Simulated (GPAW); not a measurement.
The system is TiW.

```xyz
2
Lattice="1.5937 -2.2546 0.0000 1.5937 2.2546 0.0000 0.0000 0.0000 4.4681" Properties=species:S:1:pos:R:3 pbc="T T T"
W     1.5937    0.0000    2.2341
Ti    0.0000    0.0000    0.0000
```

The cell comes from a database or a generator and needn't be the stable form of this composition.

- Program: GPAW 26.7.0
- Task: relaxation of cell and atoms
- Functional: PBEsol
- Dispersion: D3
- Potentials or basis: PAW data sets generated in the run's folder for this functional
- Cutoff: 600 eV
- Basis: pw
- k mesh: 7 × 7 × 5
- Occupations: fermi-dirac, width 0.05 eV
- Spin: no spin polarisation

At the start: pressure -10.7 GPa; volume 16.06 Å³/atom.

How do energy, volume and symmetry change on relaxing?

Over 8 steps the energy falls by 27.4 meV/atom and the volume is 15.20 Å³/atom (-5.3 %); space group Cmmm (No. 65, to 0.05 Å).

The path:
| step | energy change (eV) | largest force (eV/Å) | pressure (GPa) | volume (Å³) |
| --- | --- | --- | --- | --- |
| 1 | 0.0000 | 0.0000 | -10.73 | 32.11 |
| 2 | -0.0374 | 0.0000 | -6.39 | 31.38 |
| 3 | -0.0541 | 0.0000 | 0.32 | 30.39 |
| 4 | -0.0543 | 0.0000 | 0.01 | 30.43 |
| 5 | -0.0546 | 0.0000 | -0.33 | 30.46 |
| 6 | -0.0548 | 0.0000 | -0.37 | 30.46 |
| 7 | -0.0548 | 0.0000 | -0.16 | 30.42 |
| 8 | -0.0548 | 0.0000 | -0.02 | 30.40 |

Final structure:
```
W Ti
1.0
     1.55103   -2.23156    0.00000
     1.55103    2.23156    0.00000
     0.00000    0.00000    4.39082
W Ti
1 1
Direct
  0.50000 0.50000 0.50000
  0.00000 0.00000 0.00000
```

Caveat: the real-space grid changes only in steps as the cell moves; pairwise dispersion overbinds metals, which lowers pressure and volume.

Time and hardware: the PBEsol+D3 cell relaxation behind this (2 atoms in its input) took 2.1 min (wall time) on one thread of Arm Neoverse V2. The host was shared, so the time is rough.
